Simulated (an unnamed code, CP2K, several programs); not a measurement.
Energy against volume for CuRhO₂ (R-3m) from a database structure, at fixed shape and fractional coordinates, computed by several methods (PBE and r2SCAN, where shown, with plane waves in the unnamed code); the cell shown is that of r2SCAN. With free coordinates or axes held, a curve is too stiff, and on another method's shape its minimum isn't the method's own volume. The symmetry is R-3m (No. 166, trigonal); conventional cell a = 3.085 Å, c = 17.023 Å, 11.70 Å³ an atom. Cu is surrounded by 2 O at 1.83 Å; Rh is surrounded by 6 O at 2.05 Å; O is surrounded by 1 Cu at 1.83 Å and 3 Rh at 2.05 Å. (Simulation; spin polarisation is off.) Energies count from each curve's lowest point; fits are third-order Birch-Murnaghan.

Space group R-3m:H (No. 166). a = 3.085 Å, b = 3.085 Å, c = 17.023 Å, α = 90.00°, β = 90.00°, γ = 120.00°
```tsv
atom	site	symmetry	x	y	z
Cu	3a	-3m	0.0000	0.0000	0.0000
Rh	3b	-3m	0.3333	0.6667	0.1667
O	6c	3m	0.6667	0.3333	0.2261
```

light PBE (260 eV and a coarse mesh), on the shape of the cell shown:
```
V (Å³/atom)  E (meV/atom)
     10.760         56.94
     11.228         40.49
     11.696         16.26
     12.164          0.00
     12.632         62.16
     13.099         76.46
```
The points scatter about the fit by more than 0.3 meV an atom, since at so low a cutoff the number of plane waves jumps with the volume, so no fit is quoted.

**Question.** PBE/SZV (CP2K), on the shape of the cell shown, gives
```csv
V (Å³/atom),E (meV/atom)
10.292,347.81
10.994,151.92
11.696,44.62
12.398,0.00
13.099,2.13
```
What equilibrium volume and bulk modulus follow?

**Answer.** V₀ = 12.71 Å³ an atom and B₀ = 164 GPa.

**Question.** r2SCAN, on the shape of its own relaxed cell, gives

| V (Å³/atom) | E (meV/atom) |
| --- | --- |
| 10.994 | 29.32 |
| 11.345 | 6.90 |
| 11.696 | 0.00 |
| 12.047 | 6.14 |
| 12.398 | 23.29 |

What equilibrium volume and bulk modulus follow?

**Answer.** V₀ = 11.70 Å³ an atom and B₀ = 198 GPa.

**Question.** PBE, on the shape of its own relaxed cell, gives
```
V (Å³/atom)  E (meV/atom)
     11.320         26.86
     11.681          6.32
     12.042          0.00
     12.403          5.62
     12.765         21.21
```
What equilibrium volume and bulk modulus follow?

**Answer.** V₀ = 12.04 Å³ an atom and B₀ = 176 GPa.

PBE/DZVP (CP2K), on the shape of the cell shown:
```csv
V (Å³/atom),E (meV/atom)
10.292,219.82
10.994,76.35
11.696,10.73
12.398,0.00
13.099,30.45
```
V₀ = 12.20 Å³ an atom and B₀ = 174 GPa.

Wall times with 4 atoms in the input, where recorded: PBE single point in the unnamed code (11 runs), 0.52 to 2.5 s each; r2SCAN single point in the unnamed code (5 runs), 5.4 to 5.7 s each. They ran on 2 threads of Arm Neoverse V2. Each time covers all that its run computed. The hosts were shared, and the unnamed code was a development build.
